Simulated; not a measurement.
Which way does GeS + SnSe ⇌ GeSe + SnS run?

Plane-wave DFT with scalar-relativistic PAW potentials, cutoff 420 eV, Γ-centred meshes chosen by cell and gap, Gaussian smearing with energies taken to zero width. Every cell was relaxed (cell and atoms) in a run of its own, within the symmetry of its start. Functional: PBEsol.

Total energies hold large constants for each element; a whole number of eV per atom of each element is taken off below, which cancels in a balanced reaction.

| compound | lowest structure computed | structures tried | V (Å³/atom) | gap on mesh (eV) | E (eV per formula unit, common shift removed) |
| --- | --- | --- | --- | --- | --- |
| GeS | Pnma | 2 | 19.57 | 0.92 | -1.0055 |
| SnSe | Pnma | 4 | 25.87 | 0.49 | -0.8639 |
| GeSe | R3m | 4 | 21.85 | 0.39 | -1.1954 |
| SnS | Pnma | 6 | 23.39 | 0.74 | -0.6460 |

Question: Work out the reaction energy at 0 K.

Answer: ΔE = E(GeSe) + E(SnS) − E(GeS) − E(SnSe) = 0.028 eV, or 2.7 kJ per mole of reaction (7.0 meV/atom). The left side is lower: Ge takes S and Sn takes Se. The margin is under 15 meV/atom, within the error of the functional, so another functional could turn the sign. All four are computed as solids; where they are solids at ordinary conditions entropy changes little. A lower structure that wasn't tried would shift the value, and mixed crystals may lie lower than either side. This functional puts GeSe lowest in R3m, which isn't its usual phase at room temperature.

Timing: 4 timed runs behind this (PBEsol cell relaxation; inputs of 2 to 8 atoms) needed 39 s to 4.4 min of wall time each, on 1 to 4 threads of various AMD EPYC and Arm Neoverse processors. Launch command of the longest: `dft run input.yaml --threads 2 --pin off --max-ram 5120MiB --backend cpu --events-out ev --progress --plain --runs-dir out`. The hosts were shared with other jobs. The program was a development build.
